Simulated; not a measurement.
Charge transition levels of the C on the N site in GaN, term by term

Computed with DFT PBE, scalar-relativistic, plane waves, PAW. (420 eV cutoff, 2×2×2 k-mesh, Gaussian smearing of 0.01 eV, collinear spin in charge 0 alone)

Host crystal, relaxed:

```cif
data_structure
_symmetry_space_group_name_H-M 'P 1'
_symmetry_Int_Tables_number 1
_cell_length_a 3.2163
_cell_length_b 3.2163
_cell_length_c 3.2163
_cell_angle_alpha 60.000
_cell_angle_beta 60.000
_cell_angle_gamma 60.000
_cell_volume 23.53
loop_
_atom_site_label
_atom_site_type_symbol
_atom_site_fract_x
_atom_site_fract_y
_atom_site_fract_z
_atom_site_occupancy
Ga1 Ga 0.00000 0.00000 0.00000 1
N1 N 0.75000 0.75000 0.75000 1
```

The C on the N site was set at (0.750, 0.750, 0.750) of the host cell, in a supercell of 32 sites (376 Å³), relaxed at fixed cell in each charge q. The host's Kohn–Sham gap is 1.54 eV and its static dielectric constant 11.0 (mean). For each charge: the supercell's free energy over the neutral one with q electrons exchanged at the valence band top, F(q) − F(0) + qE_v; the image-charge term; and the term that aligns the potential far from the defect with the host's.

| q | F(q) − F(0) + qE_v (eV) | image charge (eV) | alignment (eV) |
| --- | --- | --- | --- |
| +1 | -0.115 | 0.262 | -0.252 |
| 0 | 0.000 | 0.000 | 0.000 |
| -1 | 0.274 | 0.262 | -0.059 |

Problem. Add the terms and find the levels between neighbouring charges, ε(q/q′) = [A(q′) − A(q)]/(q − q′), with and without the two corrections.

Solution. A(q): -0.105 eV for +1, 0.000 eV for 0, 0.477 eV for -1.
| level | corrected (eV over E_v) | uncorrected (eV) |
| --- | --- | --- |
| (+1/0) | 0.10 | 0.11 |
| (0/-1) | 0.48 | 0.27 |

As a check, a point charge in a simple cubic cell of this volume has q²αe²/(2εL) = 0.257 q² eV (e² = 14.40 eV Å, α = 2.837, L = 7.22 Å); the shape of the real cell can change it somewhat. The term grows as q², so it pushes donor levels down and acceptor levels up. The program doubts the alignment for q = +1, -1, so levels beside it are uncertain by about that term.

Problem. Which of these charges is lowest with the Fermi level at the valence band top, at mid-gap and at the conduction band bottom?

Solution. The line A(q) + qE_F that lies lowest gives the charge: +1 at E_F = 0.00 eV, -1 at E_F = 0.77 eV, -1 at E_F = 1.54 eV. In charge +1, 0 the cell has partly filled levels, from a carrier spread over the host's bands, a defect level that the small cell broadens into a band, or a degenerate defect level that the symmetric start can't split, so the levels beside it are doubtful. Without the alignment that the program doubts, the level (+1/0) would lie at -0.15 eV, outside the gap, so these runs don't decide whether the defect changes charge there. Charges beyond those computed could lie lower near the band edges.

Problem. The neutral defect forms at 3.32 eV with atoms taken from and returned to the elements. What are the formation energies at those three Fermi levels, and what share of sites would hold the defect at 1200 K with E_F at mid-gap, if the host still stood at that temperature?

Solution. E_f = E_f(0) + A(q) + qE_F = 3.21, 3.03, 2.25 eV. In the dilute limit the share is exp(−E_f/k_BT) = exp(−3.025/0.1034) = 2.0×10⁻¹³, leaving out degeneracy and vibrational entropy. Both elements stand at their elemental potentials, a limit that the host or competing compounds often put out of reach. The small cell and the narrow Kohn–Sham gap leave errors of tenths of an eV or more, which change the share by orders of magnitude.

This zinc-blende form isn't the usual stable structure of the compound.

Run times: 7 of the runs behind this (inputs of 2 to 32 atoms) took 2.5 to 56 s of wall time each (median 26 s), on 1 to 4 threads of Arm Neoverse N1 (where recorded). For example: PBE single point, 8 s on 4 threads; PBE relaxation (3 runs), 26 to 56 s each on 4 threads. Launch command of the longest: `dft run input.yaml --threads 4 --pin off --max-ram 8192MiB --backend cpu --events-out ev --progress --plain --runs-dir out`. Each time covers all that its run computed. Some machines were shared, and the program was a development build.
